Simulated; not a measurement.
**AgPt3 under changes of volume**

One of the cells (14.830 Å³/atom); the others are scaled copies at fixed shape and fractional positions:

```
Pt Ag
1.0
     3.90000    0.00000    0.00000
     0.00000    3.90000    0.00000
     0.00000    0.00000    3.90000
Pt Ag
3 1
Direct
  0.50000 0.50000 0.00000
  0.50000 0.00000 0.50000
  0.00000 0.50000 0.50000
  0.00000 0.00000 0.00000
```

```yaml
Program: an electronic-structure code
Functional: PBEsol
Potentials_or_basis: all-electron LAPW, scalar-relativistic
Cutoff: 274 eV (chosen from the basis error)
Basis_error_allowed: 0.001 eV/atom
k_mesh: 7 × 7 × 7
Occupations: fermi-dirac, width 0.05 eV
Spin: no spin polarisation
```

```tsv
volume (Å³/atom)	energy over the lowest point (meV/atom)	pressure (GPa)
13.940	106.87	28.5
14.237	61.57	20.8
14.533	29.71	13.9
14.830	9.72	7.9
15.126	?	?
15.423	0.00	-2.1
15.720	7.96	-6.2
```

Question: What does the run at 15.126 Å³/atom give?

Answer: Energy over the lowest point 0.23 meV/atom; pressure 2.6 GPa.

Worked out: A Birch-Murnaghan fit of order 3 (a polynomial in V^(-2/3)) to the other rows has its minimum at 15.28 Å³/atom with B0 = V·E''(V) = 242 GPa and B' = 5.4. It gives 0.23 meV/atom at 15.126 Å³/atom, against the run's 0.23, and -dE/dV = 2.5 GPa, against 2.6.

Energies are extrapolated to zero smearing.

The runs don't all hold the same shells in valence.

Timing: 7 timed runs behind this (PBEsol single point; inputs of 4 atoms) took 27 to 30 s of wall time each (median 29 s), on 2 threads of Arm Neoverse V1. Launch command: `dft run input.yaml --threads 2 --pin off --max-ram 8192MiB --backend cpu --events-out ev --progress --plain --runs-dir out`. The hosts were shared, so the times are rough. The program was a development build.
